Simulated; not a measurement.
The system is YbPb.

```
Pb Yb
1.0
     3.59564    0.00000    0.00000
     0.00000    3.59564    0.00000
     0.00000    0.00000    4.44300
Pb Yb
1 1
Cartesian
  0.0000 0.0000 0.0000
  1.7978 1.7978 2.2215
```

| Item | Value |
| --- | --- |
| Program | unnamed code |
| Task | single point |
| Functional | PBE |
| Potentials or basis | built-in PAW |
| Cutoff | 420 eV (not typed: the program's choice for these potentials) |
| k mesh | 7 × 7 × 6 |
| Occupations | fermi-dirac, width 0.05 eV |
| Spin | collinear spin, ferromagnetic start |
| Starting moments | [0.0, 1.0] μB |

On this cell: pressure 1.1 GPa; largest force under 0.003 eV/Å; net moment 0.00 μB per cell; band gap on the k mesh none (metal or under the smearing width).

The same run follows on a disturbed copy (atoms moved at random, drawn with an rms of 0.05 Å):

```xyz
2
Lattice="3.5956 0.0000 0.0000 0.0000 3.5956 0.0000 0.0000 0.0000 4.4430" Properties=species:S:1:pos:R:3 pbc="T T T"
Pb    0.0569    0.0397   -0.0230
Yb    1.7504    1.7224    2.2253
```

**Question.** What changes?

**Answer.** The energy (extrapolated to zero smearing) moves by +13.0 meV/atom; pressure 1.3 GPa; largest force 0.332 eV/Å; net moment 0.00 μB per cell; band gap on the k mesh none (metal or under the smearing width).

Forces on the atoms (eV/Å):
```
Pb  -0.217 -0.239  0.075
Yb   0.217  0.239 -0.075
```

Stress tensor (GPa, compression positive):
```
 0.97  0.20 -0.09
 0.20  0.96 -0.09
-0.09 -0.09  2.08
```

Caveats: without U or exact exchange the f levels are misplaced, which can close gaps and shift moments and volumes; the starting moments weren't kept.

Of two timed runs behind this (PBE single point; inputs of 2 atoms), the shorter needed 4.8 s of wall time and the longer 29 s, on 2 threads of Intel Xeon at 2.7 GHz. Launch command: `dft run input.yaml --threads 2 --pin off --max-ram 5120MiB --backend cpu --events-out ev --progress --plain --runs-dir out`. The hosts were shared, and the program was a development build.
